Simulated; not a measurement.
A plane-wave DFT run (scalar-relativistic PAW potentials unless the input names others): input and command.

```yaml
crystal:
  lattice:
    - [4.7141718862, 0.0, 0.0]
    - [0.0, 5.1083819691, 0.0]
    - [0.0, 0.0, 3.119854005]
  atoms:
    - { symbol: B, position: [0.0, 0.0, 0.0] }
    - { symbol: B, position: [0.5, 0.5, 0.5] }
    - { symbol: Pd, position: [0.2522547811, 0.3443897684, 0.0] }
    - { symbol: Pd, position: [0.7477452189, 0.6556102316, 0.0] }
    - { symbol: Pd, position: [0.7522547811, 0.1556102316, 0.5] }
    - { symbol: Pd, position: [0.2477452189, 0.8443897684, 0.5] }
basis:
  ecutwfc: 420
kpoints:
  mp_grid: { grid: [8, 8, 12] }
hamiltonian:
  xc: pbe
  hubbard: { sites: [{ species: Pd, l: f, u_eff: 30.0 }] }
scf:
  occupations: { method: gaussian, width: 0.1 }
  max_iter: 60
output:
  forces: true
  eigenvalues: true
  stress: true
```

```bash
dft run input.yaml --threads 1 --pin off --max-ram 2560MiB --backend cpu --events-out ev --progress --plain --runs-dir out
```

Question: What is wrong with this input?

Answer: The program refuses it, because of a U on a shell that isn't there (hamiltonian.hubbard: not typed → {"sites": [{"species": "Pd", "l": "f", "u_eff": 30.0}]}). Without that key it is accepted.

Abridged log:
```
Error: inconsistent input (hamiltonian.hubbard.sites[].l, hamiltonian.hubbard.sites[].shell): the file of Pd doesn't list 4f, and it can't be added: PBE doesn't bind the shell 4f of the free atom, whose level lies at +1.11 eV. Type an atom or ion with it (hamiltonian.pseudopotentials.projection_atoms), take another file or name another shell
```